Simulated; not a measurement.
# Fe2GeO4, relaxation

The input file (plane waves):

```yaml
crystal:
  lattice:
    - [0.0, 4.25523678, 4.25523678]
    - [4.25523678, 0.0, 4.25523678]
    - [4.25523678, 4.25523678, 0.0]
  atoms:
    - { symbol: Ge, position: [0.125, 0.125, 0.125] }
    - { symbol: Ge, position: [0.875, 0.875, 0.875] }
    - { symbol: Fe, position: [0.5, 0.5, 0.5], spin: 4.0 }
    - { symbol: Fe, position: [0.0, 0.5, 0.5], spin: 4.0 }
    - { symbol: Fe, position: [0.5, 0.5, 0.0], spin: 4.0 }
    - { symbol: Fe, position: [0.5, 0.0, 0.5], spin: -4.0 }
    - { symbol: O, position: [0.2466, 0.2466, 0.2466] }
    - { symbol: O, position: [0.2398, 0.7534, 0.7534] }
    - { symbol: O, position: [0.2466, 0.2466, 0.7602] }
    - { symbol: O, position: [0.7534, 0.2398, 0.7534] }
    - { symbol: O, position: [0.7602, 0.2466, 0.2466] }
    - { symbol: O, position: [0.7534, 0.7534, 0.7534] }
    - { symbol: O, position: [0.2466, 0.7602, 0.2466] }
    - { symbol: O, position: [0.7534, 0.7534, 0.2398] }
  symmetry: { detect: false, time_reversal: true }
kpoints:
  mp_grid: { grid: [5, 5, 5], shift: [0, 0, 0] }
magnetization:
  spin_polarized: true
scf:
  occupations: { method: fermi_dirac }
  lower_state_search: "off"
hamiltonian:
  pseudopotentials: { kind: paw }
  xc: pbe
  hubbard:
    projectors: atomic
    sites:
      - { species: Fe, l: d, u_eff: 2.55 }
      - { species: O, l: p, u_eff: 1.45 }
basis:
  ecutwfc: 420
  fft_grid_basis: typed
relax:
  max_steps: 80
  cell: { p_target: 20.0 }
output:
  forces: true
  stress: true
  eigenvalues: true
  bader: true
  populations: true
  elf: true
  write_potential: true
  volumetric_format: npy
  dos:
    e_range: [-12, 8]
    de: 0.05
    projected: { site_lists: { Fe: [Fe], Ge: [Ge], O: [O] } }
checkpoint:
  read: saved_state
```

Launch command:

```bash
dft run input.yaml --threads 2 --pin off --max-ram 4096MiB --backend cpu --events-out ev --progress --plain --runs-dir out
```

Origin of the cell: a database entry, scaled a little.

The smearing width isn't typed, so it takes its default of 0.1 eV.

The saved state is a converged single point of the same cell, with its larger moments on Fe3 up, Fe4 up, Fe5 up, Fe6 down.

The program first moved the atoms by about 0.01 Å at random, to leave a saddle point that the symmetry would hold.

Steps («new basis» is an SCF on plane waves selected anew at the same cell):

```
step  ΔH (meV/atom)  max force component (eV/Å)  P (GPa)  volume (Å³)  SCF iterations   step was
   1            0.0                       0.307     0.47       154.10              17   accepted
   2          -66.1                       0.252    15.72       143.04              16   accepted
   3          -70.7                       0.097    20.57       140.31              14   accepted
   4          -70.9                       0.051    20.29       140.50              10   accepted
   5          -71.0                       0.013    20.01       140.65              11   accepted
   6          -71.0                       0.002    20.00       140.65              11   accepted
   7          -66.6                       0.003    19.36       140.65              17  new basis
   8          -66.8                       0.003    20.03       140.28               5   accepted
   9          -66.6                       0.003    20.01       140.28              17  new basis
```

Before:

Space group Fd-3m (No. 227); the run's cell has a = 6.018 Å, b = 6.018 Å, c = 6.018 Å, α = 60.00°, β = 60.00°, γ = 60.00°. Shortest distances: Ge–O 1.79 Å, Fe–O 2.16 Å, O–O 2.93 Å, Fe–Fe 3.01 Å, Fe–Ge 3.53 Å.

The relaxed structure.

Space group R-3 (No. 148); the run's cell has a = 5.815 Å, b = 5.850 Å, c = 5.815 Å, α = 60.20°, β = 60.00°, γ = 60.20°. Shortest distances: Ge–O 1.75 Å, Fe–O 2.05 Å, O–O 2.86 Å, Fe–Fe 2.91 Å, Fe–Ge 3.41 Å, Ge–Ge 3.56 Å.

```yaml
crystal:
  lattice:
    - [-0.00006, 4.11149, 4.11152]
    - [4.13677, -0.02522, 4.13668]
    - [4.11154, 4.11142, 0.00001]
  atoms:
    - { symbol: Ge, position: [0.12594, 0.12382, 0.12546] }
    - { symbol: Ge, position: [0.87536, 0.87562, 0.87487] }
    - { symbol: Fe, position: [0.50063, 0.49972, 0.50014] }
    - { symbol: Fe, position: [0.00062, 0.49972, 0.50018] }
    - { symbol: Fe, position: [0.50065, 0.49972, 0.00016] }
    - { symbol: Fe, position: [0.50065, 0.99972, 0.50016] }
    - { symbol: O, position: [0.24243, 0.24809, 0.25384] }
    - { symbol: O, position: [0.24446, 0.75131, 0.75838] }
    - { symbol: O, position: [0.25428, 0.24812, 0.75636] }
    - { symbol: O, position: [0.75389, 0.24000, 0.75340] }
    - { symbol: O, position: [0.75684, 0.24811, 0.24191] }
    - { symbol: O, position: [0.75887, 0.75137, 0.74650] }
    - { symbol: O, position: [0.24738, 0.75944, 0.24689] }
    - { symbol: O, position: [0.74699, 0.75129, 0.24398] }
```

```
Enthalpy lowered by                                     : 66.6 meV/atom
Volume change                                           : -8.96 %
Final pressure                                          : 20.01 GPa
Relaxation steps listed                                 : 9
Site moments at the end (small spheres, which read low) : Fe3 +3.4, Fe4 +3.4, Fe5 +3.4, Fe6 -3.4 μB
Total moment                                            : 8.00 μB
```

Caveats: the magnetic state was chosen at the start cell and may not be the lowest after relaxing; the program displaced the start to leave a saddle point.

The run took 16 min on 2 threads of Intel(R) Xeon(R) 6975P-C (Granite Rapids), on a shared host, peak memory 2.1 GiB, from a saved density.
